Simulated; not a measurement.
Method: DFT PBE, scalar-relativistic, plane waves, PAW. Settings: cutoff 420 eV, Γ-centred meshes no coarser than 0.19 Å⁻¹ for metals and 0.3 Å⁻¹ for insulators (2π included), Gaussian smearing.

Temperature and zero-point effects are left out. Larger cells and other orderings weren't all tried, so the list isn't exhaustive. The k mesh leaves about 4 meV/atom of noise in metals. Spin–orbit coupling is left out. No run is spin-polarised.

3 distinct structures were compared, and only named types are asked about.

(1) Which is lower for Hf2Cu, the MoSi2 (C11b) or the cubic Laves (C15) structure, and by how much?

Results:

(1) The MoSi2 (C11b) structure, by 887 meV/atom. It takes 18.9 Å³/atom against 20.8.

Time and hardware: 6 of the runs behind this (PBE cell relaxation) took 4.4 s to 5.9 min of wall time each (median 92 s), on 1 to 8 threads of various AMD EPYC, Arm Neoverse and Intel Xeon processors. Shared hosts; development build.
